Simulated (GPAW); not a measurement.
The system is GaAs.

```
As Ga
1.0
     3.99359    0.00000    0.00000
    -1.99680    3.45855    0.00000
     0.00000    0.00000    6.58611
As Ga
2 2
Cartesian
  1.9968 1.1529 5.7564
  0.0000 2.3057 2.4633
  1.9968 1.1529 3.2929
  0.0000 2.3057 6.5860
```

Measurements of this composition are mostly on another form, of space group No. 216.

Base run:

| Item | Value |
| --- | --- |
| Program | GPAW 26.7.0 |
| Functional | PBEsol |
| Potentials or basis | PAW data sets generated in the run's folder for this functional |
| Cutoff | 500 eV |
| Basis | pw |
| k mesh | 6 × 6 × 4 |
| Occupations | fermi-dirac, width 0.01 eV |
| Spin | no spin polarisation |

Its results: band gap on the k mesh 0.46 eV, direct; pressure 0.8 GPa; largest force 0.014 eV/Å.

Q: The run is repeated on the same cell with these changes: functional from PBEsol to PBE; cutoff from 500 eV to 450 eV. What comes out?

A: Band gap on the k mesh 0.53 eV, direct; pressure 3.8 GPa; largest force 0.022 eV/Å.

PBE binds less tightly than PBEsol, so the same cell stands under more pressure.

Caveats: the cutoff is short for stress and forces, so pressures can be off by a GPa or more.

A k mesh can miss the band edges.

Wall times with 4 atoms in the input: PBE single point, 17 s; PBEsol single point, 23 s. They ran on one thread of Arm Neoverse V1. This isn't a like-for-like benchmark. The hosts were shared, so the times are rough.
